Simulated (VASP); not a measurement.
Crystal: TiOs.

```
Ti Os
1.0
     3.08000    0.00000    0.00000
     0.00000    3.08000    0.00000
     0.00000    0.00000    3.08000
Ti Os
1 1
Direct
  0.50000 0.50000 0.50000
  0.00000 0.00000 0.00000
```

Base run:

| Quantity | Value |
| --- | --- |
| Program | VASP 6.6.1 |
| Functional | PBE |
| Potentials or basis | VASP PAW PBE potentials, release 64 (Ti_sv, Os) |
| Cutoff | 520 eV |
| k mesh | 11 × 11 × 11 |
| Occupations | fermi-dirac, width 0.05 eV |
| Spin | no spin polarisation |

Its results: band gap on the k mesh none (metal or under the smearing width); pressure 3.3 GPa.

Task: The run is repeated on the same cell with these changes: functional from PBE to r2SCAN; further incar settings from ALGO = Fast; EDIFF = 1e-06; NBANDS = 17 to ALGO = Normal; EDIFF = 1e-08; NBANDS = 17. What comes out?

Result: Band gap on the k mesh none (metal or under the smearing width); pressure 1.0 GPa.

Caveats: the PAW data sets were made with another functional, which shifts forces and pressure a little (some runs).

Of two timed runs behind this (inputs of 2 atoms), the shorter took 30 s of wall time and the longer 71 s, on one MPI rank of AMD EPYC 9R45 (Zen 5). For example: PBE single point, 30 s. Launch command: `mpirun -np 1 vasp_std > vasp.out`. The hosts were shared with other jobs.
